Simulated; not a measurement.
Crystal: Fe2O3.

```
Fe O
1.0
     4.36155   -2.51777    0.00000
     4.36155    2.51777    0.00000
    -2.90627    0.00000    4.58386
Fe O
4 6
Cartesian
  5.0886 -1.2589 0.3017
  2.1814 -1.2589 1.9903
  0.7283 1.2589 4.2822
  3.6354 1.2589 2.5936
  5.2378 0.4733 3.4471
  -0.8742 0.4733 3.4287
  0.5790 -0.4733 1.1368
  6.6910 -0.4733 1.1551
  2.1818 0.2971 3.4379
  3.6350 -0.2971 1.1460
```

Alike in all runs: program unnamed; functional PBEsol; potentials or basis built-in PAW; cutoff 420 eV (not typed: the program's choice for these potentials); k mesh 7 × 7 × 6; occupations fermi-dirac, width 0.05 eV.

The same cell was started in several ways:

| start | free energy over the lowest (meV/atom) | net moment (μB) | site or absolute moments (μB) | gap |
| --- | --- | --- | --- | --- |
| collinear spin, ferromagnetic start of up to 4.5 μB | 184.6 | 13.65 | Fe +2.84; O +0.15 | none (metal or under the smearing width) |
| collinear spin, random start of up to 2.43 μB | 0.0 | 0.00 | Fe +3.29, -3.29; O +0.01, -0.01, -0.00 | 0.51 eV |
| no spin polarisation | 296.8 | - | - | none (metal or under the smearing width) |
| collinear spin, ferromagnetic start of up to 3 μB | 184.6 | 13.65 | Fe +2.84; O +0.15 | none (metal or under the smearing width) |
| collinear spin, antiferromagnetic start of up to 3 μB | 0.0 | 0.00 | Fe +3.29, -3.29; O +0.01, -0.01, -0.00 | 0.51 eV |
| collinear spin, ferrimagnetic start of up to 3 μB | 0.0 | 0.00 | Fe +3.29, -3.29; O +0.01, -0.01, +0.00 | 0.51 eV |

The spin-polarised runs without a constraint all converged, yet they end up to 185 meV/atom apart: a converged run can sit in a state that isn't the lowest. Allowing spin polarisation gains 297 meV/atom. A still lower state may exist.

Caveats: odd divisions of the mesh miss points on the zone boundary, where band edges often lie, so the gap on the mesh can be too wide (some runs); semilocal functionals often make such compounds metallic where correlation or magnetic order opens a gap, which also shifts bond lengths (some runs); the magnetic or orbital state may not be the lowest (some runs); the starting moments weren't kept (some runs).

Cost: 6 timed runs behind this (PBEsol single point; inputs of 10 atoms) needed 7.9 s to 7.7 min of wall time each (median 46 s), on 4 threads of Arm Neoverse V2. Launch command: `dft run input.yaml --threads 4 --pin off --max-ram 11264MiB --backend cpu --events-out ev --progress --plain --runs-dir out`. The hosts were shared, and the program was a development build.
